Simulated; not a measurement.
Strain response of BaAlSi

Theory: DFT PBE, scalar-relativistic, plane waves, PAW. (420 eV cutoff, 12×12×8 k-mesh, Gaussian smearing of 0.10 eV, no spin polarisation)

The relaxed crystal:

```xyz
3
Lattice="4.3185 0.0000 0.0000 -2.1592 3.7399 0.0000 0.0000 0.0000 5.1672" Properties=species:S:1:pos:R:3 pbc="T T T"
Ba    0.0000    0.0000    0.0000
Al    2.1592    1.2466    2.5836
Si    0.0000    2.4933    2.5836
```

Deformation: biaxial strain in the a-b plane, with the length and tilt of c and the atoms relaxed, all within the symmetry that the strain leaves. Energies are extrapolated to zero smearing.

```tsv
strain (%)	ΔE (meV/atom)	a (Å)	b (Å)	c (Å)
-4.5	54.3	4.124	4.124	5.299
-3.0	23.2	4.189	4.189	5.255
-1.5	5.6	4.254	4.254	5.211
+0.0	0.0	4.319	4.319	5.167
+1.5	5.0	4.383	4.383	5.122
+3.0	19.2	4.448	4.448	5.076
+4.5	40.8	4.513	4.513	5.027
```

Problem. What stiffness (1/V) d²E/dε² at zero strain does a cubic fit over all points give?

Solution. A cubic fit gives (1/V) d²E/dε² = 270 GPa at zero strain (twice the biaxial modulus).

Problem. How does the free axis c answer a small strain?

Solution. Between the innermost points its strain is -0.57 times the applied one.

Wall-clock times with 3 atoms in the input, where recorded: PBE single point, 14 s; PBE cell relaxation (6 runs), 36 to 46 s each. They ran on one thread (processor not recorded). Each time covers all that its run computed. The program was a development build.
